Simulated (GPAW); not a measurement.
The system is Ge.

```
Ge
1.0
     4.05040    0.00000    0.00000
    -2.02520    3.50775    0.00000
     0.00000    0.00000   10.99336
Ge
4
Direct
  0.66667 0.33333 0.41485
  0.33333 0.66667 0.91485
  0.00000 0.00000 0.47745
  0.00000 0.00000 0.97745
```

This isn't the form of Ge at room conditions, which is diamond.

```yaml
Program: GPAW 26.7.0
Task: relaxation of cell and atoms
Functional: PBEsol
Potentials_or_basis: PAW data sets generated in the run's folder for this functional
Cutoff: 600 eV
Basis: pw
k_mesh: 7 × 7 × 2
Occupations: fermi-dirac, width 0.05 eV
Spin: no spin polarisation
```

At the start: pressure -1.5 GPa; volume 39.05 Å³/atom.

How do energy, volume and symmetry change on relaxing?

Over 39 steps the energy falls by 407.7 meV/atom and the volume is 19.37 Å³/atom (-50.4 %); space group P6_3/mmc (No. 194, to 0.05 Å).

Step by step:
| step | energy change (eV) | largest force (eV/Å) | pressure (GPa) | volume (Å³) |
| --- | --- | --- | --- | --- |
| 1 | 0.0000 | 0.1315 | -1.46 | 156.19 |
| 2 | -0.0069 | 0.1078 | -1.31 | 155.60 |
| 3 | -0.0294 | 0.0624 | -0.08 | 151.26 |
| 4 | -0.0297 | 0.0495 | -0.15 | 151.42 |
| 5 | -0.0304 | 0.0249 | -0.22 | 151.42 |
| 6 | -0.0314 | 0.0134 | -0.26 | 150.98 |
| 7 | -0.0323 | 0.0439 | -0.21 | 150.10 |
| 8 | -0.0330 | 0.0544 | -0.09 | 149.11 |
| 9 | -0.0337 | 0.0524 | 0.03 | 148.14 |
| 10 | -0.0351 | 0.0444 | 0.21 | 146.38 |
| 11 | -0.0397 | 0.0256 | 0.59 | 141.65 |
| 12 | -0.0507 | 0.0135 | 1.26 | 133.00 |
| 13 | -0.0618 | 0.0776 | 2.07 | 124.89 |
| 14 | -0.0716 | 0.1674 | 3.05 | 117.27 |
| 15 | -0.0777 | 0.2930 | 4.24 | 110.10 |
| 16 | -0.0824 | 0.4816 | 5.64 | 103.34 |
| 17 | -0.0873 | 0.7117 | 7.36 | 96.96 |
| 18 | -0.0916 | 0.7540 | 7.71 | 95.68 |
| 19 | -0.1143 | 0.9869 | 9.65 | 89.61 |
| 20 | -0.1582 | 1.2238 | 12.03 | 83.90 |
| 21 | -0.2393 | 1.5736 | 14.75 | 78.56 |
| 22 | -0.2427 | 1.8260 | 18.95 | 73.54 |
| 23 | -0.2845 | 1.7108 | 16.42 | 76.05 |
| 24 | -0.3345 | 1.6471 | 14.97 | 77.10 |
| 25 | -0.6886 | 1.1664 | 7.08 | 81.46 |
| 26 | -0.9955 | 0.7478 | 0.74 | 82.68 |
| 27 | -1.3426 | 0.5016 | -2.70 | 81.35 |
| 28 | -1.5297 | 0.0279 | -1.76 | 78.40 |
| 29 | -1.5484 | 0.0537 | -0.16 | 76.90 |
| 30 | -1.5552 | 0.0349 | 1.31 | 75.73 |
| 31 | -1.5559 | 0.0220 | 1.59 | 75.51 |
| 32 | -1.5572 | 0.0151 | 1.92 | 75.26 |
| 33 | -1.5612 | 0.0010 | 2.62 | 74.77 |
| 34 | -1.5656 | 0.0184 | 2.84 | 74.64 |
| 35 | -1.5845 | 0.0813 | 2.72 | 74.93 |
| 36 | -1.6182 | 0.0858 | 1.48 | 76.18 |
| 37 | -1.6066 | 0.0329 | 0.47 | 77.52 |
| 38 | -1.6300 | 0.0363 | 0.33 | 77.29 |
| 39 | -1.6308 | 0.0156 | 0.12 | 77.50 |

Final structure:
```cif
data_structure
_symmetry_space_group_name_H-M 'P 1'
_symmetry_Int_Tables_number 1
_cell_length_a 3.7881
_cell_length_b 3.7881
_cell_length_c 6.2363
_cell_angle_alpha 90.000
_cell_angle_beta 90.000
_cell_angle_gamma 120.000
_cell_volume 77.50
loop_
_atom_site_label
_atom_site_type_symbol
_atom_site_fract_x
_atom_site_fract_y
_atom_site_fract_z
_atom_site_occupancy
Ge1 Ge 0.66667 0.33333 0.32076 1
Ge2 Ge 0.33333 0.66667 0.82084 1
Ge3 Ge 0.00000 0.00000 0.57144 1
Ge4 Ge 0.00000 0.00000 0.07158 1
```

Caveat: the real-space grid changes only in steps as the cell moves; the volume moved by over 15 % at a fixed basis, so the end points are rough.

Run time: the PBEsol cell relaxation behind this (4 atoms in its input) took 10 min of wall time on one thread of Arm Neoverse V2. The host was shared with other jobs.
